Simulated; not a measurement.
LiPd: convergence with k mesh

Crystal: LiPd.

```
CELL_PARAMETERS angstrom
2.76730 0.00000 0.00000
-1.38365 2.39655 0.00000
0.00000 0.00000 4.13060
ATOMIC_POSITIONS crystal
Pd 0.33333 0.66667 0.50000
Li 0.00000 0.00000 0.00000
```

- Program: an electronic-structure code
- Task: convergence study
- Functional: PBE
- Potentials or basis: all-electron LAPW, scalar-relativistic
- Cutoff: 263 eV (chosen from the basis error)
- Basis error allowed: 0.001 eV/atom
- k mesh: 2 × 2 × 1
- Occupations: fermi-dirac, width 0.05 eV
- Spin: no spin polarisation

These are the settings of the first run; the series varies k mesh, with any setting tied to it.

Hardware: 1 thread of Intel(R) Xeon(R) Processor @ 2.50GHz (Skylake/Cascade Lake) (shared host).

Question: The values tried are 2 × 2 × 1, 4 × 4 × 2, 6 × 6 × 4, 7 × 7 × 5, 9 × 9 × 6, 11 × 11 × 7, 13 × 13 × 8, 16 × 16 × 10, loosest first. From which on does the pressure stay within 0.1 GPa of the tightest run that finished?

Answer: From 7 × 7 × 5 on.

```tsv
k mesh	energy less the tightest run, at zero smearing (meV/atom)	pressure (GPa)	SCF cycles	CPU time (s)	peak memory (GiB)
2 × 2 × 1	843.16	17.96	10	4.6	0.25
4 × 4 × 2	9.58	4.02	9	7.9	0.26
6 × 6 × 4	-25.90	2.11	11	17	0.28
7 × 7 × 5	15.21	2.71	12	20	0.28
9 × 9 × 6	-10.49	2.66	9	28	0.31
11 × 11 × 7	-1.63	2.57	10	40	0.34
13 × 13 × 8	5.30	2.69	8	55	0.39
16 × 16 × 10	0.00	2.65	8	88	0.49
```

Not settled before the last step: the energy (to 1 meV/atom). Meshes of other sizes hit other points, so gaps and Fermi surfaces needn't settle smoothly. The tightest run that finished is the yardstick and may itself not be fully converged.
